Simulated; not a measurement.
Computed with an electronic-structure code, DFT PBE, scalar-relativistic, plane waves, PAW. All cells share a 420 eV cutoff and Γ-centred k meshes spaced at most about 0.3 Å⁻¹ (about 0.25 or finer for metals, 2π included). Spin is collinear.

Each guess is relaxed in cell and atoms at zero pressure, on a coarse mesh first where it starts far from rest and then on a converged one. The steps can't lower the symmetry of the start, but it can rise. Energies are static (0 K, no zero-point motion).

Two unrelaxed guesses for HRh:

Guess 1.

```yaml
crystal:
  lattice:
    - [0.00000, 2.26193, 2.26193]
    - [2.26193, 0.00000, 2.26193]
    - [2.26193, 2.26193, 0.00000]
  atoms:
    - { symbol: H, position: [0.00000, 0.00000, 0.00000] }
    - { symbol: Rh, position: [0.75000, 0.75000, 0.75000] }
```

Guess 2.

```yaml
crystal:
  lattice:
    - [-1.61559, 1.61559, 1.70655]
    - [1.61559, -1.61559, 1.70655]
    - [1.61559, 1.61559, -1.70655]
  atoms:
    - { symbol: H, position: [0.75000, 0.25000, 0.50000] }
    - { symbol: Rh, position: [0.50000, 0.50000, 0.00000] }
```

Question: Which guess leads to the lower structure, and by how much?

Answer: Both fall into one structure. Guess 1: F-43m at 11.6 Å³/atom → F-43m (zinc blende type) at 8.9 Å³/atom; Guess 2: I-4m2 at 8.9 Å³/atom → F-43m (zinc blende type) at 8.9 Å³/atom. Conventional cell: a = 4.151 Å. Around H lie 4 Rh at 1.80 Å; around Rh lie 4 H at 1.80 Å.

```yaml
crystal:
  lattice:
    - [0.00000, 2.07549, 2.07549]
    - [2.07549, 0.00000, 2.07549]
    - [2.07549, 2.07549, 0.00000]
  atoms:
    - { symbol: H, position: [0.75000, 0.75000, 0.75000] }
    - { symbol: Rh, position: [0.50000, 0.50000, 0.50000] }
```

Ends held by symmetry can be saddle points. This end isn't the lowest form computed: that has the rock salt type, space group Fm-3m (No. 225), is reached from a Materials Project cell and lies 32 meV/atom below it. Even the lowest of the cells shown lies +0.09 eV/atom against the elements. The magnetic state reached may not be the lowest. Some types were kept out of the candidates beforehand, so the set may lack a known form.
